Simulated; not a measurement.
**Coordination and 17O quadrupole coupling in Ta2O5**

Cell: a Materials Project structure (computed, not necessarily an observed phase), taken as it stands.

```cif
data_Ta2O5
_symmetry_space_group_name_H-M 'Pmmn:1'
_symmetry_Int_Tables_number 59
_cell_length_a 3.8409
_cell_length_b 13.0373
_cell_length_c 3.8742
_cell_angle_alpha 90.000
_cell_angle_beta 90.000
_cell_angle_gamma 90.000
loop_
_atom_site_label
_atom_site_type_symbol
_atom_site_symmetry_multiplicity
_atom_site_Wyckoff_symbol
_atom_site_fract_x
_atom_site_fract_y
_atom_site_fract_z
Ta Ta 4 e 0.0000 0.1458 0.0227
O5 O 4 e 0.5000 0.1852 0.0021
O9 O 4 e 0.0000 0.8511 0.5076
O12 O 2 a 0.5000 0.5000 0.9950
```

One atom of each set is listed.

Level of theory: DFT, r2SCAN, plane waves and PAW, scalar-relativistic, 500 eV cutoff, Γ-centred 5×2×5 k-points, Fermi–Dirac smearing 0.02 eV.

Q(17O) = -25.58 mb.

Q: Rank these O sites by |C_Q|, smallest first.
A. O12: 2 Ta at 1.90 Å, angle 176°
B. O5: 3 Ta at 1.99–2.21 Å
C. O9: 2 Ta at 1.88–2.00 Å, angle 178°

A: C (0.276 MHz, η = 0.37), A (3.06 MHz, η = 0.04), B (3.46 MHz, η = 0.49).

At O9 V_zz points along the line of its two bonds (within 8°). At O5 V_zz stands upright on the plane through its three neighbours (within 4°). Like point charges on the first shell alone (each adding as 1/d³) would give another order (O5 < O9 < O12): the covalent part of each bond and the atoms beyond the first shell count as well.

Without spin–orbit coupling the gradients at and beside Ta can be off by some per cent, at some sites by more.

The run behind this (14 atoms in its input) took 43 s of wall time on one thread of Arm Neoverse V2. The command was `dft run input.yaml --threads 1 --pin off --max-ram 2560MiB --backend cpu --events-out ev --progress --plain --runs-dir out`. The host was shared, so the time is rough. The program was a development build.
